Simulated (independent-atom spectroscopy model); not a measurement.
## Electron backscattering and penetration of Ag₃PO₄

Material: Ag₃PO₄, density 6.353 g/cm³ (from a cell in the Crystallography Open Database). Monte Carlo simulation with 6000 electron tracks, free-atom Dirac elastic cross sections and the Joy-Luo stopping power; no straggling, secondaries or channelling.

Beam tilt 70° from the normal.

| beam (keV) | backscatter coefficient | mean exit energy / beam energy | depth holding 99 % of tracks (nm) | median deposition depth (nm) | radius holding 90 % of exits (nm) |
| --- | --- | --- | --- | --- | --- |
| 5 | 0.59 | 0.79 | 140 | 30 | 84 |
| 10 | 0.60 | 0.81 | 400 | 98 | 240 |
| 15 | 0.60 | 0.82 | 770 | 190 | 470 |

Run: 0.58 s of CPU time on 1 thread of Intel(R) Xeon(R) Processor @ 2.60GHz (shared host), peak memory 0.87 GiB.
